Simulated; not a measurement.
KF (Carobbiite): the effect of functional

Crystal: KF (Carobbiite).

```xyz
2
Lattice="0.0000 2.6539 2.6539 2.6539 0.0000 2.6539 2.6539 2.6539 0.0000" Properties=species:S:1:pos:R:3 pbc="T T T"
K     0.0000    0.0000    0.0000
F     2.6539    2.6539    2.6539
```

The cell isn't the ideal one: volume scaled by 0.98.

Alike in all runs:

```yaml
Program: an electronic-structure code
Task: single point
Potentials_or_basis: all-electron LAPW, scalar-relativistic
Basis_error_allowed: 0.001 eV/atom
k_mesh: 9 × 9 × 9
Occupations: fermi-dirac, width 0.05 eV
Spin: no spin polarisation
```

```csv
functional,cutoff,gap on the mesh (eV),pressure (GPa)
LDA,205 eV (chosen from the basis error),?,?
PBEsol,206 eV (chosen from the basis error),6.14,0.0
r2SCAN,207 eV (chosen from the basis error),6.94,0.2
```

Q: What does the run with functional LDA give?

A: gap on the mesh 5.90 eV; pressure -3.0 GPa.

Caveats: an odd mesh through Γ misses points on the zone boundary, where band edges often lie.

Runs at the PBE level aren't shown here.

Wall-clock times with 2 atoms in the input: LDA single point, 4.2 s; PBEsol single point, 4.2 s; r2SCAN single point, 6.1 s. They ran on one thread of AMD EPYC 7R43 (Zen 3). Each time covers all that its run computed. The hosts were shared with other jobs. The program was a development build.
